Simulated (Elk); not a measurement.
## Eigenvalues along a path: Al2Pt, speed of light × 100

```xyz
3
Lattice="0.0000 2.9550 2.9550 2.9550 0.0000 2.9550 2.9550 2.9550 0.0000" Properties=species:S:1:pos:R:3 pbc="T T T"
Al    1.4775    1.4775    1.4775
Al    4.4325    4.4325    4.4325
Pt    0.0000    0.0000    0.0000
```

The cell is entry 9009032 of the Crystallography Open Database, unrelaxed.

Computed with Elk 11.2.3 (with local patches); functional PBEsol, non-relativistic. Settings: a Γ-centred 9×9×9 k mesh, Fermi–Dirac smearing of 0.054 eV, R·Kmax = 7.5, lmax = 8, sphere radii Al 2.02, Pt 2.57 bohr, no spin polarisation. Methods: all-electron APW+lo with Dirac cores.

This run: speed of light scaled by 100.

The speed of light is scaled for the sake of the experiment: × 100 is the non-relativistic limit, where spin–orbit splittings vanish.

Elk's basis wasn't converged run by run.

Path points, in fractions of the reciprocal vectors: Γ (0.000, 0.000, 0.000), X (0.500, 0.000, 0.500), U (0.625, 0.250, 0.625), K (0.375, 0.375, 0.750), L (0.500, 0.500, 0.500), W (0.500, 0.250, 0.750). The distance column jumps between branches of the path. Levels in eV from the Fermi level; bands 17 to 31, counted from the lowest band of the run. The gap is zero.

```
# k(1/Å) point b17 b18 b19 b20 b21 b22 b23 b24 b25 b26 b27 b28 b29 b30 b31
0.000 Γ -9.69 -5.77 -5.77 -5.77 -4.51 -4.51 2.75 4.15 4.15 4.15 4.86 4.86 4.86 6.17 6.17
0.152 - -9.60 -5.82 -5.73 -5.73 -4.55 -4.49 2.71 3.18 3.18 3.90 5.09 5.41 5.79 5.79 6.40
0.304 - -9.33 -5.96 -5.63 -5.63 -4.67 -4.43 2.01 2.01 2.64 3.01 4.38 5.71 6.44 6.44 7.51
0.456 - -8.88 -6.15 -5.46 -5.46 -4.84 -4.35 0.92 0.92 1.56 2.58 3.87 6.64 7.02 7.02 8.78
0.608 - -8.27 -6.36 -5.23 -5.23 -5.05 -4.25 -0.04 -0.04 0.03 2.55 3.62 7.77 7.77 7.79 8.52
0.759 - -7.54 -6.53 -5.27 -4.97 -4.97 -4.15 -1.36 -0.83 -0.83 2.53 3.50 8.27 8.69 8.69 9.07
0.911 - -6.76 -6.64 -5.54 -4.73 -4.73 -4.09 -2.43 -1.39 -1.39 2.53 3.45 8.10 9.71 9.71 10.29
1.063 X -6.68 -6.21 -5.85 -4.63 -4.63 -4.06 -2.86 -1.60 -1.60 2.53 3.44 8.04 10.48 10.48 10.89
1.188 - -6.67 -6.16 -5.92 -4.65 -4.49 -4.12 -2.99 -1.75 -1.48 2.66 3.66 7.71 10.01 10.97 11.09
1.314 - -6.66 -6.07 -6.01 -4.70 -4.25 -4.12 -3.36 -2.02 -1.15 2.81 4.43 7.10 9.21 10.43 10.96
1.439 U -6.70 -6.21 -5.80 -4.79 -4.41 -3.83 -3.63 -2.24 -0.68 2.90 5.57 6.50 8.34 9.66 10.24
2.090 K -6.70 -6.21 -5.80 -4.79 -4.41 -3.83 -3.63 -2.24 -0.68 2.90 5.57 6.50 8.34 9.66 10.24
2.231 - -6.91 -6.31 -5.60 -4.92 -4.57 -4.17 -2.96 -2.37 -0.02 3.01 5.95 7.02 7.37 8.96 9.29
2.372 - -7.35 -6.33 -5.52 -5.08 -4.67 -4.21 -2.24 -2.19 0.74 3.20 5.54 6.44 8.06 8.29 8.77
2.513 - -7.92 -6.29 -5.50 -5.25 -4.71 -4.23 -1.68 -1.33 1.58 3.50 5.25 5.57 7.31 7.79 8.64
2.654 - -8.50 -6.19 -5.51 -5.41 -4.70 -4.34 -0.75 -0.39 2.47 3.94 4.78 5.06 6.43 7.42 7.72
2.795 - -9.00 -6.05 -5.57 -5.56 -4.65 -4.43 0.43 0.64 3.38 4.09 4.50 4.95 5.72 6.98 7.03
2.936 - -9.38 -5.91 -5.67 -5.66 -4.59 -4.49 1.71 1.75 3.57 4.09 4.89 5.15 5.40 6.43 6.54
3.077 - -9.61 -5.81 -5.74 -5.74 -4.53 -4.51 2.61 3.12 3.48 4.20 4.86 5.53 5.79 5.80 6.03
3.218 Γ -9.69 -5.77 -5.77 -5.77 -4.51 -4.51 2.75 4.15 4.15 4.15 4.86 4.86 4.86 6.17 6.17
3.371 - -9.60 -5.81 -5.74 -5.74 -4.52 -4.52 2.43 3.21 3.70 3.70 5.37 5.37 5.72 5.92 5.92
3.525 - -9.32 -5.93 -5.66 -5.66 -4.53 -4.53 0.87 3.03 3.03 3.35 5.45 5.45 5.54 6.23 6.23
3.678 - -8.89 -6.07 -5.56 -5.56 -4.52 -4.52 -0.73 2.33 2.33 3.60 5.07 5.07 5.40 7.23 7.23
3.832 - -8.35 -6.17 -5.50 -5.50 -4.46 -4.46 -2.16 1.71 1.71 3.63 4.82 4.82 5.59 8.33 8.33
3.985 - -7.85 -6.19 -5.47 -5.47 -4.37 -4.37 -3.27 1.27 1.27 3.53 4.68 4.68 5.88 9.39 9.39
4.138 L -7.63 -6.15 -5.46 -5.46 -4.32 -4.32 -3.74 1.11 1.11 3.49 4.64 4.64 6.00 9.94 9.94
4.264 - -7.57 -6.18 -5.46 -5.43 -4.33 -4.28 -3.76 0.76 0.97 3.32 4.75 5.10 6.28 9.54 9.79
4.389 - -7.40 -6.25 -5.47 -5.32 -4.37 -4.13 -3.79 -0.03 0.56 3.28 4.86 5.99 7.04 8.89 9.14
4.514 - -7.14 -6.32 -5.52 -5.14 -4.46 -3.89 -3.82 -0.95 -0.01 3.53 4.89 6.96 7.60 8.34 8.86
4.640 - -6.83 -6.38 -5.57 -4.93 -4.59 -3.79 -3.59 -1.84 -0.59 3.97 4.87 7.20 7.36 8.30 9.91
4.765 - -6.55 -6.42 -5.62 -4.78 -4.69 -3.63 -3.30 -2.62 -1.06 4.50 4.84 6.51 7.11 9.20 11.14
4.890 W -6.43 -6.43 -5.64 -4.83 -4.63 -3.33 -3.16 -3.16 -1.26 4.83 4.83 6.12 7.02 9.70 12.15
5.023 - -6.54 -6.28 -5.78 -4.65 -4.63 -3.68 -3.29 -2.63 -1.29 3.96 5.26 5.79 8.05 9.76 11.56
5.156 - -6.62 -6.10 -6.00 -4.63 -4.35 -4.14 -3.17 -2.13 -1.38 3.23 4.30 6.78 9.51 9.95 11.08
5.289 - -6.66 -6.16 -5.93 -4.63 -4.49 -4.13 -2.98 -1.75 -1.52 2.72 3.66 7.64 10.23 10.68 10.90
5.422 X -6.68 -6.21 -5.85 -4.63 -4.63 -4.06 -2.86 -1.60 -1.60 2.53 3.44 8.04 10.48 10.48 10.89
```

The Elk run behind this (3 atoms in its input) took 37 s (wall time) on one thread of Arm Neoverse V2. Launch command: `OMP_NUM_THREADS=1 elk`. The host was shared with other jobs.
